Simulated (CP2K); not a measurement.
**Ni under changes of volume**

One of the cells (10.492 Å³/atom); the others are scaled copies at fixed shape and fractional positions:

```
CELL_PARAMETERS angstrom
2.45730 0.00000 0.00000
1.22865 2.12808 0.00000
1.22865 0.70936 2.00638
ATOMIC_POSITIONS crystal
Ni 0.00000 0.00000 0.00000
```

| Quantity | Value |
| --- | --- |
| Program | CP2K 2026.2 |
| Functional | PBEsol |
| Potentials or basis | GTH_POTENTIALS Ni GTH-PBE-q18; TZVP-MOLOPT-SR-GTH basis |
| Density cutoff | 8163 eV |
| k mesh | 13 × 13 × 13 |
| Occupations | fermi-dirac, width 0.05 eV |
| Spin | collinear spin, ferromagnetic start |
| Starting moments | [1.0] μB |

```tsv
volume (Å³/atom)	energy over the lowest point (meV/atom)	pressure (GPa)
9.862	?	?
10.072	8.51	8.0
10.282	1.83	2.6
10.492	0.00	-2.1
10.702	5.70	-6.3
10.912	16.62	-10.0
11.122	32.19	-13.4
```

**Question.** What does the run at 9.862 Å³/atom give?

**Answer.** Energy over the lowest point 22.63 meV/atom; pressure 14.0 GPa.

Worked out: A Birch-Murnaghan fit of order 3 (a polynomial in V^(-2/3)) to the other rows has its minimum at 10.42 Å³/atom with B0 = V·E''(V) = 233 GPa (rough, since the energies scatter). It gives 22.83 meV/atom at 9.862 Å³/atom, against the run's 22.63, and -dE/dV = 13.6 GPa, against 14.0.

Energies are extrapolated to zero smearing.

Caveats: the potentials were made for another functional, which shifts forces and pressure; the basis of atomic orbitals isn't converged, which shifts pressures, moduli and gaps.

Time and hardware: 7 timed runs behind this (PBEsol single point) needed 2.6 to 4.5 min of wall time each (median 2.7 min), on one thread of Arm Neoverse V1. Launch command: `OMP_NUM_THREADS=1 cp2k.psmp -i ni_eos.inp -o ni_eos.out`. The hosts were shared with other jobs, which can slow a run.
